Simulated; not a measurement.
**AlCuS$_{2}$: reading a single point**

```
CELL_PARAMETERS angstrom
-2.67811 2.67811 5.25337
2.67811 -2.67811 5.25337
2.67811 2.67811 -5.25337
ATOMIC_POSITIONS crystal
S 0.37500 0.39500 0.52000
S 0.60500 0.12500 0.98000
S 0.87500 0.85500 0.48000
S 0.14500 0.62500 0.02000
Al 0.50000 0.50000 0.00000
Al 0.25000 0.75000 0.50000
Cu 0.00000 0.00000 0.00000
Cu 0.75000 0.25000 0.50000
```

The numbers come from plane-wave PAW DFT: r2SCAN, with U_eff = 5.18 eV on Cu d (all-electron-ortho-atomic projectors), collinear spin, 500 eV, 5×5×5 Γ-centred k points, fermi-dirac occupations (width 0.1 eV). Nothing was relaxed.

The state carries no moments; the state need not be the lowest.

(1) Which atom feels the largest force, and which way?

(2) What does the stress say?

(3) Give the Bader charges.

(4) What is the band gap?

Origin: a database entry at a rescaled volume. Caveats: the input typed no starting moments.

Cost: 2.9 min on 1 thread of Intel(R) Xeon(R) Platinum 8488C (Sapphire Rapids) (shared host), peak memory 1.9 GiB (start from a saved density). The time holds forces, stress, Bader, DOS, bands, ELF.

## Answers

(1) The largest is on S4 (and as large on other atoms): 0.47 eV/Å, components (0.00, -0.47, 0.00). It makes 123° with the line to a nearest neighbour, Al5 at 2.24 Å.

(2) The pressure is 0.0 GPa (compression positive), so with the atoms held at these fractions the cell is close to zero pressure.

(3) Bader charges in e: Al +2.36, Cu +0.49, S -1.42. In the mean Al gives up most and S takes most.

(4) The gap is 3.21 eV, direct at the points sampled. A semilocal functional usually gives too small a gap.
